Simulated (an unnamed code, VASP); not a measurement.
This is a calculation of MgF2 for the unnamed code.

The input input.yaml:

```yaml
crystal:
  lattice:
    - [3.2875553573, 0.0, 0.0]
    - [0.0, 1.4339837741, 3.5416324331]
    - [0.0, -1.4339837741, 3.5416324331]
  atoms:
    - { symbol: Mg, position: [0.5, 0.987118, 0.987118] }
    - { symbol: F, position: [0.5, 0.7001215, 0.7001215] }
    - { symbol: F, position: [0.0, 0.437761, 0.437761] }
hamiltonian:
  xc: pbe
  pseudopotentials: { kind: paw }
kpoints:
  mp_grid: { grid: [8, 10, 10] }
scf:
  occupations: { method: fermi_dirac, width: 0.05 }
output:
  forces: true
  stress: true
  eigenvalues: true
```

Potentials or basis: unnamed-code PAW.

The run is started by

```bash
$ dft run input.yaml --threads 2 --pin off --max-ram 5120MiB --backend cpu --events-out ev --progress --plain --runs-dir out
```

Set up the same calculation for VASP 6.6.1. Potentials there: VASP PAW PBE potentials, release 64 (Mg, F).

As run (the cutoff follows the program's own potentials):

The input INCAR:

```
PREC = Accurate ; ENCUT = 520
EDIFF = 1E-7 ; ISMEAR = -1
SIGMA = 0.05 ; LREAL = False
LASPH = True ; NELM = 100
ALGO = Normal ; ISIF = 2
LWAVE = False ; LCHARG = False
GGA = PE ; NBANDS = 15
```

The input KPOINTS:

```
Automatic mesh
0
Gamma
  8 10 10
```

File POSCAR:

```
MgF2
1.0
    3.2875553573      0.0000000000      0.0000000000
    0.0000000000      1.4339837741      3.5416324331
    0.0000000000     -1.4339837741      3.5416324331
Mg F
1 2
Direct
    0.5000000000      0.9871180000      0.9871180000
    0.5000000000      0.7001215000      0.7001215000
    0.0000000000      0.4377610000      0.4377610000
```

Potentials or basis: VASP PAW PBE potentials, release 64 (Mg, F).

Launch:

```sh
$ cat potpaw_PBE.64/Mg/POTCAR potpaw_PBE.64/F/POTCAR > POTCAR
$ mpirun -np 1 vasp_std > vasp.out
```

Both were run:

|  | VASP | unnamed code | unnamed code less VASP |
| --- | --- | --- | --- |
| gap on the k mesh at the Fermi level (eV) | 5.31 | 5.36 | +0.050 |
| least direct gap on the mesh (eV) | 5.82 | 5.87 | +0.048 |
| pressure (GPa) | -4.2 | -3.4 | +0.81 |
| largest component of the traceless stress (GPa) | 0.62 | 0.61 | -0.008 |
| rms of the force components (eV/Å) | 0.025 | 0.023 | -0.0017 |

Atom by atom the forces differ by 0.005 eV/Å (rms over components). The two sets of potentials don't hold the same shells in valence.

Caveats: the pressure holds a Pulay correction of +0.7 GPa for the finite cutoff (unnamed code). A k mesh can miss the band edges.

Cost of the runs:

- unnamed code: 3.4 s of wall time on 2 threads of an Arm Neoverse V1, started by `dft run input.yaml --threads 2 --pin off --max-ram 5120MiB --backend cpu --events-out ev --progress --plain --runs-dir out`.

Each time is that of a single run on a shared host, so it is rough. A run may also have computed things that aren't shown. The unnamed code was a development build.
